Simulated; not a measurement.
**Strain response of Ga₂Cu**

Level of theory: DFT r2SCAN, scalar-relativistic, plane waves, PAW. Run with 500 eV cutoff, 18×18×10 k-mesh, Gaussian smearing of 0.10 eV, no spin polarisation.

Reference structure (relaxed):

```xyz
3
Lattice="2.8202 0.0000 0.0000 0.0000 2.8202 0.0000 0.0000 0.0000 5.7343" Properties=species:S:1:pos:R:3 pbc="T T T"
Ga    1.4101    1.4101    1.6217
Ga    1.4101    1.4101    4.1126
Cu    0.0000    0.0000    0.0000
```

Deformation: biaxial strain in the a-b plane, with the length and tilt of c and the atoms relaxed, all within the symmetry that the strain leaves. Energies are extrapolated to zero smearing. On this cell's mesh the reference holds a stress of up to 0.31 GPa.

```tsv
strain (%)	ΔE (meV/atom)	a (Å)	b (Å)	c (Å)
-4.5	33.4	2.693	2.693	5.907
-3.0	13.6	2.736	2.736	5.851
-1.5	2.7	2.778	2.778	5.797
+0.0	0.0	2.820	2.820	5.734
+1.5	4.1	2.863	2.863	5.691
+3.0	13.5	2.905	2.905	5.627
+4.5	27.5	2.947	2.947	5.565
```

Problem. What stiffness (1/V) d²E/dε² at zero strain does a cubic fit over all points give?

Solution. A cubic fit gives (1/V) d²E/dε² = 317 GPa at zero strain (twice the biaxial modulus).

Problem. How does the free axis c answer a small strain?

Solution. Between the innermost points its strain is -0.62 times the applied one.

Wall-clock times with 3 atoms in the input, where recorded: r2SCAN single point, 29 s on one thread of virtual AMD Turin (Zen 5); r2SCAN cell relaxation (6 runs), 3.1 to 4.1 min each on one thread of Arm Neoverse V2. Each time covers all that its run computed. The hosts were shared with other jobs. The program was a development build.
